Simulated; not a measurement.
**Relaxation: K$_{4}$HgP$_{2}$**

input.yaml:

```yaml
crystal:
  lattice:
    - [2.849045, 4.93469, 0.0]
    - [-2.849045, 4.93469, 0.0]
    - [0.0, -3.28979, 9.035285]
  atoms:
    - { symbol: K, position: [0.3891, 0.3891, 0.1673] }
    - { symbol: K, position: [0.6109, 0.6109, 0.8327] }
    - { symbol: Hg, position: [0.0, 0.0, 0.0] }
    - { symbol: P, position: [0.0883, 0.0883, 0.2649] }
    - { symbol: P, position: [0.9117, 0.9117, 0.7351] }
    - { symbol: K, position: [0.208, 0.208, 0.624] }
    - { symbol: K, position: [0.792, 0.792, 0.376] }
  symmetry: { tolerance: 0.0003 }
kpoints:
  mp_grid: { grid: [6, 6, 6], shift: [0, 0, 0] }
magnetization:
  spin_polarized: false
scf:
  occupations: { method: fermi_dirac, width: 0.0145 }
  lower_state_search: "off"
hamiltonian:
  pseudopotentials: { kind: paw }
  xc: pbe
basis:
  ecutwfc: 420
  fft_grid_basis: typed
relax:
  max_steps: 60
  cell: { p_target: 0.0 }
  f_tol: 0.03
output:
  forces: true
  stress: true
  eigenvalues: true
  bader: true
  populations: true
  elf: true
  write_potential: true
  volumetric_format: npy
  dos:
    e_range: [-12, 8]
    de: 0.05
    projected: { site_lists: { Hg: [Hg], K: [K], P: [P] } }
  write_density: true
checkpoint:
  read: saved_state
```

The command:

```bash
dft run input.yaml --threads 2 --pin off --max-ram 2560MiB --backend cpu --events-out ev --progress --plain --runs-dir out
```

Origin of the cell: a database entry, scaled a little.

The saved state is a converged single point of the same cell.

Output (shortened):

```
SCF iter   1: F=—  HF=-21478.702340 eV  Δρ=3.11e-4  dr2=9.98e-4
SCF iter   2: F=—  HF=-21478.702350 eV  Δρ=1.40e-4  dr2=6.94e-5
SCF iter   3: F=—  HF=-21478.702576 eV  Δρ=7.34e-5  dr2=2.09e-5
SCF iter   4: F=—  HF=-21478.702611 eV  Δρ=3.68e-5  dr2=4.94e-6
SCF iter   5: F=—  HF=-21478.702617 eV  Δρ=6.97e-6  dr2=2.99e-7
SCF iter   6: F=-21478.702618 eV  HF=-21478.702618 eV  Δρ=2.08e-6  dr2=2.70e-8
relax step   1: F+E_penalty+E_count = -21478.702618 eV  Δ(F+E_penalty+E_count) = +0.000e0 eV  max|allowed force component| = 1.608e-1 eV/Å  Δτ_max = 0.0000 Å  P = +0.269 GPa  Ω = 254.057 Å³ […]
relax step   2: F+E_penalty+E_count = -21478.710396 eV  Δ(F+E_penalty+E_count) = -7.779e-3 eV  max|allowed force component| = 1.825e-2 eV/Å  Δτ_max = 0.0383 Å  P = +0.048 GPa  Ω = 255.598 Å³ […]
relax step   3: F+E_penalty+E_count = -21478.710804 eV  Δ(F+E_penalty+E_count) = -4.072e-4 eV  max|allowed force component| = 5.553e-3 eV/Å  Δτ_max = 0.0160 Å  P = +0.006 GPa  Ω = 256.168 Å³ […]
relax step   4: F+E_penalty+E_count = -21478.710939 eV  Δ(F+E_penalty+E_count) = -1.350e-4 eV  max|allowed force component| = 5.539e-3 eV/Å  Δτ_max = 0.0000 Å  P = +0.006 GPa  Ω = 256.168 Å³  stress off target by 8.01e-3 GPa […]
SCF 4 converged in 8 iterations: F = -21478.710939 eV  dr2 = 1.95e-11
basis re-selected at this cell: Δ(F+E_penalty+E_count) = -1.350e-4 eV, ΔP = +0.000 GPa vs the last step (what re-selecting the basis moved, of the pressure what is left beyond the Pulay corre […]
SCF converged after 8 iterations
Free energy (F): -21478.710939 eV
Harris-Foulkes:  -21478.710939 eV  (|F-HF|=7.28e-12)
Internal energy: -21478.710939 eV  (E = F + TS)
E sigma→0 (E₀):  -21478.710939 eV
Fermi energy:    4.542121 eV
--- Per-component energies (eV) ---
  E_band       = -1039.927994
  E_kinetic    = 1757.087802
  E_local      = -7170.102685  (includes V_loc(G=0)·N_el)
  E_nonlocal   = 188.473972
  E_hartree    = 2898.805514
  E_xc         = -883.643450
  E_vxc        = -1042.715750  (∫ρ·V_xc dr)
  E_paw        = -14209.118435  (= ΣΔE_a)
  E_vpaw       = -570.283377  (= ΣTr[D̂ρ^β])
  E_aug_tail   = 0.000914  (compensation charges beyond the density's cutoff)
  E_ewald      = -4060.214571
  E_smearing   = -0.000000  (= −TS)
  Σ components = -21478.710939   (vs F -21478.710939, Δ=0.00e0)
--- Forces (eV/Å), atoms counted from 1 ---
  atom   1  K     -0.000000     0.000000     0.003416
  atom   2  K      0.000000    -0.000000    -0.003416
  atom   3  Hg    -0.000000     0.000000     0.000000
  atom   4  P     -0.000000     0.000000     0.003138
  atom   5  P      0.000000    -0.000000    -0.003138
  atom   6  K     -0.000000     0.000000     0.005539
  atom   7  K      0.000000    -0.000000    -0.005539
  max |Σ_I F_I| component: 1.85e-17 eV/Å
--- Stress (GPa, compression-positive) ---
        0.008010      -0.000000       0.000000
       -0.000000       0.008010      -0.000000
        0.000000      -0.000000       0.002708
  P = ⅓ Tr σ = 0.0062 GPa (0.062 kbar)
--- Relaxed structure (3 steps of the walk, 3 accepted, 1 SCFs on fresh bases) ---
  F+E_penalty+E_count = -21478.710939 eV   max|allowed force component| = 5.539e-3 eV/Å   (the final SCF, on the basis selected at the relaxed cell)
  cell:  # Å, volume = 256.1684 Å³
    - [2.849949, 4.936257, -9.105e-7]
    - [-2.849949, 4.936257, -9.105e-7]
    - [0.0, -3.290836, 9.104599]
  atoms:
    - { symbol: K, position: [0.391105, 0.391105, 0.173315] }
    - { symbol: K, position: [0.608895, 0.608895, 0.826685] }
    - { symbol: Hg, position: [0.0, 0.0, 0.0] }
    - { symbol: P, position: [0.088415, 0.088415, 0.265246] }
    - { symbol: P, position: [0.911585, 0.911585, 0.734754] }
    - { symbol: K, position: [0.207115, 0.207115, 0.621346] }
    - { symbol: K, position: [0.792885, 0.792885, 0.378654] }
--- Löwdin populations: 7 sites ---
  site symbol       q [e]
     0      K      8.4358
     1      K      8.4358
     2     Hg     19.1255
     3      P      6.3743
     4      P      6.3743
     5      K      8.3639
     6      K      8.3639
  spilling = 0.007978 (of n_electrons = 66.000000)
--- Bader charges: 7 sites ---
  site symbol  charge [e]  shift [e]
     0      K      0.7398     0.0000
     1      K      0.7398     0.0000
     2     Hg     -0.3358     0.0024
     3      P     -1.3045     0.0012
     4      P     -1.3045     0.0012
     5      K      0.7326     0.0000
     6      K      0.7326     0.0000
  estimated error of the sums over rays = 3.2e-4 e
```

Before:

Space group R-3m (No. 166); the run's cell has a = 5.698 Å, b = 5.698 Å, c = 9.616 Å, α = 107.24°, β = 107.24°, γ = 60.00°. Shortest distances: Hg–P 2.39 Å, K–P 3.24 Å.

The relaxed structure.

Space group R-3m (No. 166); the run's cell has a = 5.700 Å, b = 5.700 Å, c = 9.681 Å, α = 107.12°, β = 107.12°, γ = 60.00°. Shortest distances: Hg–P 2.41 Å, K–P 3.24 Å.

```yaml
Free_energy_lowered_by: 1.2 meV/atom
Volume_change: 0.83 %
Final_pressure: 0.01 GPa
Relaxation_steps_listed: 4
Gap_on_the_mesh: 0.94 eV
```

Caveats: no spin-orbit coupling, though heavy elements are present; the relaxation held the start's symmetry, so the end may be a saddle point.

It ran for 67 s on 2 threads of Arm Neoverse V1, with other jobs on the host, peak memory 0.66 GiB, from a saved density.
